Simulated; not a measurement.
Predict the output of the script below (unnamed code's Python interface).

`plan.py`:
```python
"""Dry run for TiPt: grids, bands and k-points."""

import dft as az

SETTINGS = {
    "kgrid": (5, 8, 5),
    "filling": "fermi_dirac",
    "width_ev": 0.1,
}

xtal = (
    az.Lattice.of((4.60029319, 0.0, 0.0), (0.0, 2.76817254, 0.0), (0.0, 0.0, 4.85030699))
    .atom("Ti", (0.25, 0.5, 0.69877908))
    .atom("Ti", (0.75, 0.5, 0.30122092))
    .atom("Pt", (0.25, 0.0, 0.18780749))
    .atom("Pt", (0.75, 0.0, 0.81219251))
)

model = (
    xtal.calculation()
    .kpoints(*SETTINGS["kgrid"])  # the mesh must be finer for metals
    .occupations(SETTINGS["filling"], width=SETTINGS["width_ev"])  # fractional filling near the Fermi level
    .pseudopotentials("paw")
    .functional(az.Functional.LDA)
)
session = model.session()
print("features:", ", ".join(session.active_features))
print("SCF threshold (eV):", session.dr2_threshold)
planned = session.plan(dry_run=True)
told = planned.describe()
for name in ("ecut_ev", "ecutrho_ev", "n_bands", "nominal_top_band", "n_pw_range", "fft_dense", "fft_smooth", "n_sym_ops", "cell_volume_ang3"):
    print(f"{name:18s} {told[name]}")
print("irreducible k-points and weights")
for k, weight in zip(told.kpoints_frac, told.kweights):
    print(f"  {k[0]:8.4f} {k[1]:8.4f} {k[2]:8.4f}  {weight:.5f}")
```

Running `python plan.py` prints:
```text
DeckWarning: basis.ecutwfc = 420 eV, auto-derived from the records' recommended cutoffs: set by Ti (normal level)
features: AnyPaw, Paw, LdaXc, FractionalOccupations
SCF threshold (eV): 1e-07
ecut_ev            420.0
ecutrho_ev         1680.0
n_bands            36
nominal_top_band   30
n_pw_range         [1192, 1224]
fft_dense          [32, 20, 36]
fft_smooth         [32, 20, 36]
n_sym_ops          8
cell_volume_ang3   61.76577496493726
irreducible k-points and weights
    0.0000   0.0000   0.0000  0.00500
    0.0000   0.0000   0.2000  0.01000
    0.0000   0.0000   0.4000  0.01000
    0.0000   0.1250   0.0000  0.01000
    0.0000   0.1250   0.2000  0.02000
    0.0000   0.1250   0.4000  0.02000
    0.0000   0.2500   0.0000  0.01000
    0.0000   0.2500   0.2000  0.02000
    0.0000   0.2500   0.4000  0.02000
    0.0000   0.3750   0.0000  0.01000
    0.0000   0.3750   0.2000  0.02000
    0.0000   0.3750   0.4000  0.02000
    0.0000  -0.5000   0.0000  0.00500
    0.0000  -0.5000   0.2000  0.01000
    0.0000  -0.5000   0.4000  0.01000
    0.2000   0.0000   0.0000  0.01000
    0.2000   0.0000   0.2000  0.02000
    0.2000   0.0000   0.4000  0.02000
    0.2000   0.1250   0.0000  0.02000
    0.2000   0.1250   0.2000  0.04000
    0.2000   0.1250   0.4000  0.04000
    0.2000   0.2500   0.0000  0.02000
    0.2000   0.2500   0.2000  0.04000
    0.2000   0.2500   0.4000  0.04000
    0.2000   0.3750   0.0000  0.02000
    0.2000   0.3750   0.2000  0.04000
    0.2000   0.3750   0.4000  0.04000
    0.2000  -0.5000   0.0000  0.01000
    0.2000  -0.5000   0.2000  0.02000
    0.2000  -0.5000   0.4000  0.02000
    0.4000   0.0000   0.0000  0.01000
    0.4000   0.0000   0.2000  0.02000
    0.4000   0.0000   0.4000  0.02000
    0.4000   0.1250   0.0000  0.02000
    0.4000   0.1250   0.2000  0.04000
    0.4000   0.1250   0.4000  0.04000
    0.4000   0.2500   0.0000  0.02000
    0.4000   0.2500   0.2000  0.04000
    0.4000   0.2500   0.4000  0.04000
    0.4000   0.3750   0.0000  0.02000
    0.4000   0.3750   0.2000  0.04000
    0.4000   0.3750   0.4000  0.04000
    0.4000  -0.5000   0.0000  0.01000
    0.4000  -0.5000   0.2000  0.02000
    0.4000  -0.5000   0.4000  0.02000
```
(Warnings from the package without file and line.)

The structure comes from a database and needn't be a stable phase.

Time and hardware: the run behind this (4 atoms in its input) took 0.6 s (wall time) on one thread of Arm Neoverse V2. The host was shared, and the program was a development build.
